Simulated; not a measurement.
# CdTe: frozen-core PAW against all-electron methods

```yaml
crystal:
  lattice:
    - [4.62467, 0.00000, 0.00000]
    - [-2.31233, 4.00508, 0.00000]
    - [0.00000, 0.00000, 10.49998]
  atoms:
    - { symbol: Cd, position: [0.00000, 0.49363, 0.66667] }
    - { symbol: Cd, position: [0.50637, 0.50637, 0.00000] }
    - { symbol: Cd, position: [0.49363, 0.00000, 0.33333] }
    - { symbol: Te, position: [0.00000, 0.49712, 0.16667] }
    - { symbol: Te, position: [0.50288, 0.50288, 0.50000] }
    - { symbol: Te, position: [0.49712, 0.00000, 0.83333] }
```

Atoms are numbered in the order listed.

Conventional cell: a = 4.625 Å, b = 4.625 Å, c = 10.500 Å, α = 90.00°, β = 90.00°, γ = 120.00°. Around Cd (atom 1) lie 4 Te at 2.89 to 2.91 Å. Te (atom 4) is surrounded by 4 Cd at 2.89 to 2.91 Å.

Structure from Materials Project entry mp-1492 (possibly hypothetical), not relaxed further.

No spin–orbit coupling, which matters for the heavy atoms here.

Levels of theory: DFT, PBEsol, PAW with the program's default frozen-core files, scalar-relativistic; DFT, PBEsol, all-electron PAW with datasets made for the crystal, scalar-relativistic; DFT, PBEsol, all-electron LAPW, scalar-relativistic.

For PAW: a Γ-centred 9×9×4 k mesh, Fermi–Dirac smearing of 0.03 eV, cutoff 420 eV, no spin polarisation; the PAW files were made with PBE, and the program remakes their frozen cores for this functional. The crystal-made all-electron datasets (AE datasets) take a cutoff of 240 eV at this cell. LAPW targets a basis error of 0.5 meV/atom. The runs share mesh, smearing and spin set-up. Plane-wave (PAW) pressures include the program's estimate of the Pulay term.

Stress and pressure are positive in compression.

No spin–orbit coupling: at heavy atoms the gradients can be off by tens of per cent for that reason.

In a metal, gradients converge slowly with the k mesh: the values move by tens of per cent from one mesh to another, at times in sign, so only the comparison on one mesh counts.

Levels count from the Fermi level.

```json
{"quantity": "pressure (GPa)", "PAW": "-2.68", "AE datasets": "-2.67", "LAPW": "-2.67"}
{"quantity": "stress xx (GPa)", "PAW": "-2.57", "AE datasets": "-2.56", "LAPW": "-2.56"}
{"quantity": "stress zz (GPa)", "PAW": "-2.90", "AE datasets": "-2.89", "LAPW": "-2.89"}
{"quantity": "highest filled level at A (eV)", "PAW": "-0.028", "AE datasets": "-0.027", "LAPW": "-0.027"}
{"quantity": "lowest empty level at A (eV)", "PAW": "1.592", "AE datasets": "1.592", "LAPW": "1.592"}
{"quantity": "highest filled level at K (eV)", "PAW": "-1.098", "AE datasets": "-1.098", "LAPW": "-1.098"}
{"quantity": "lowest empty level at K (eV)", "PAW": "0.993", "AE datasets": "0.992", "LAPW": "0.992"}
{"quantity": "highest filled level at L (eV)", "PAW": "-0.964", "AE datasets": "-0.964", "LAPW": "-0.964"}
{"quantity": "lowest empty level at L (eV)", "PAW": "1.141", "AE datasets": "1.141", "LAPW": "1.141"}
{"quantity": "field gradient Vzz at Cd1 (10²¹ V/m²)", "PAW": "6.73", "AE datasets": "6.83", "LAPW": "–"}
{"quantity": "field gradient Vzz at Te4 (10²¹ V/m²)", "PAW": "-13.73", "AE datasets": "-13.57", "LAPW": "–"}
```

PAW's pressure differs from the LAPW value by about 0.01 GPa or less.

Run times: 3 timed runs behind this (inputs of 6 atoms) needed 38 s to 1.8 min of wall time each, on 2 threads of Intel Xeon Platinum 8559C (Emerald Rapids). Launch command: `dft run input.yaml --threads 2 --pin off --max-ram 8192MiB --backend cpu --events-out ev --progress --plain --runs-dir out`. The hosts were shared, and the program was a development build.
